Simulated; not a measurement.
## ScPd3: do energies and stresses tell the same story?

Theory: DFT PBE, scalar-relativistic, plane waves, PAW.

Plane waves to 420 eV, a k mesh through Γ of 10×10×10 on the computed 4-atom cell and Gaussian smearing (0.10 eV); no spin polarisation.

Relaxed cell: Pm-3m, a = 4.008 Å, b = 4.008 Å, c = 4.008 Å, α = 90.00°, β = 90.00°, γ = 90.00°, 4 atoms in the primitive cell. Whether it is the stable form of this composition wasn't checked.

Energies at zero smearing and pressures from the stress tensor, at volumes with shape and atoms relaxed:
```tsv
V (Å³/atom)	E − E(first) (meV/atom)	P (GPa)
14.161	0.00	25.31
14.644	-63.73	17.19
15.126	-105.05	10.40
15.609	-127.66	4.73
16.092	-134.64	-0.01
16.575	-128.53	-3.98
17.057	-111.43	-7.31
17.701	-74.59	-10.91
```

Question: Check P = −dE/dV between neighbouring volumes, and get the bulk modulus from the pressures alone.

Answer: With 1 eV/Å³ = 160.2 GPa:
| middle V (Å³/atom) | −ΔE/ΔV (GPa) | mean P (GPa) |
| --- | --- | --- |
| 14.402 | 21.151 | 21.246 |
| 14.885 | 13.714 | 13.793 |
| 15.368 | 7.503 | 7.567 |
| 15.851 | 2.316 | 2.362 |
| 16.333 | -2.027 | -1.996 |
| 16.816 | -5.676 | -5.646 |
| 17.379 | -9.170 | -9.107 |

The two differ by 0.10 GPa at most. The mean of two end pressures misses the average over a step by about ΔV² P″/12, up to 0.12 GPa here; with that taken off 0.03 GPa remains. The stress is the derivative of the free energy, not of the energy at zero smearing, and with free energies 0.00 GPa remains. Around V = 16.092 Å³/atom, the two neighbours give B = −V ΔP/ΔV = 16.092 × 8.72 / 0.966 = 145.3 GPa, against B0 = 144.5 GPa from the Birch–Murnaghan fit of the energies.

Cost: 9 runs of about 2.1 core-minutes in all, on Arm Neoverse V1 (shared hosts).